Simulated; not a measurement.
Crystal: P2W.

```
W P
1.0
     1.58245   -5.57995    0.00000
     1.58245    5.57995    0.00000
     0.00000    0.00000    4.97320
W P
2 4
Direct
  0.09314 0.90686 0.50000
  0.90686 0.09314 0.00000
  0.29800 0.70200 0.30030
  0.70200 0.29800 0.80030
  0.42990 0.57010 0.61670
  0.57010 0.42990 0.11670
```

Base run:

```yaml
Program: an electronic-structure code
Functional: PBEsol
Potentials_or_basis: all-electron LAPW, scalar-relativistic
Cutoff: 243 eV (chosen from the basis error)
Basis_error_allowed: 0.002 eV/atom
k_mesh: 9 × 9 × 6
Occupations: fermi-dirac, width 0.05 eV
Spin: no spin polarisation
```

Its results: pressure -2.1 GPa; largest force 0.191 eV/Å.

Question: The run is repeated on the same cell with these changes: functional from PBEsol to r2SCAN. What comes out?

Answer: Pressure 1.6 GPa; largest force 0.150 eV/Å.

Run times: of two timed runs behind this (inputs of 6 atoms), the shorter took 3.5 min of wall time and the longer 4 min, on 4 threads of Intel Xeon at 2.5 GHz (Skylake/Cascade Lake). The hosts were shared, so the times are rough. The program was a development build.
